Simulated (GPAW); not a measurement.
**Ag: relaxation of cell and atoms with PBEsol+D3**

The system is Ag.

```
Ag
1.0
     0.00000    2.04275    2.04275
     2.04275    0.00000    2.04275
     2.04275    2.04275    0.00000
Ag
1
Direct
  0.00000 0.00000 0.00000
```

| Property | Result |
| --- | --- |
| Program | GPAW 26.7.0 |
| Task | relaxation of cell and atoms |
| Functional | PBEsol |
| Dispersion | D3 |
| Potentials or basis | PAW data sets generated in the run's folder for this functional |
| Cutoff | 600 eV |
| Basis | pw |
| k mesh | 11 × 11 × 11 |
| Occupations | fermi-dirac, width 0.05 eV |
| Spin | no spin polarisation |
| Maxiter | 150 |
| Optimizer | BFGS |
| Fmax | 0.02 eV/Å |
| Max steps | 60 |
| Convergence | density=1e-05 forces=0.0001 |

| Item | Value |
| --- | --- |
| Relaxed volume | 16.03 Å³/atom |
| Relaxed cell | a = 2.830 Å, b = 2.830 Å, c = 2.830 Å, α = 60.00°, β = 60.00°, γ = 60.00° |
| Space group after relaxing (to 0.05 Å) | Fm-3m (No. 225) |
| Energy gained by relaxing | 24.2 meV/atom |
| Ionic steps | 4 |
| Pressure after relaxing | 0.0 GPa |
| Band gap on the k mesh | none (metal or under the smearing width) |
| Dispersion energy per atom | -0.429 eV |

The path:
| step | energy change (eV) | largest force (eV/Å) | pressure (GPa) | volume (Å³) |
| --- | --- | --- | --- | --- |
| 1 | 0.0000 | 0.0000 | -6.89 | 17.05 |
| 2 | -0.0179 | 0.0000 | -3.74 | 16.52 |
| 3 | -0.0241 | 0.0000 | 0.57 | 15.95 |
| 4 | -0.0242 | 0.0000 | -0.03 | 16.03 |

Final structure:
```xyz
1
Lattice="0.0000 2.0011 2.0011 2.0011 0.0000 2.0011 2.0011 2.0011 0.0000" Properties=species:S:1:pos:R:3 pbc="T T T"
Ag    0.0000    0.0000    0.0000
```

Levels at points of the mesh, in eV from the Fermi level:
| k point | band 7 | band 8 | band 9 | band 10 | band 11 | band 12 |
| --- | --- | --- | --- | --- | --- | --- |
| (0.00, 0.00, 0.00) | -5.15 | -3.98 | -3.98 | 16.18 | 20.20 | 20.20 |

Wall time 34 s on 1 thread of Intel(R) Xeon(R) Platinum 8488C (Sapphire Rapids), on a shared host, peak memory 0.18 GiB.

Caveat: the real-space grid changes only in steps as the cell moves; pairwise dispersion overbinds metals, which lowers pressure and volume.
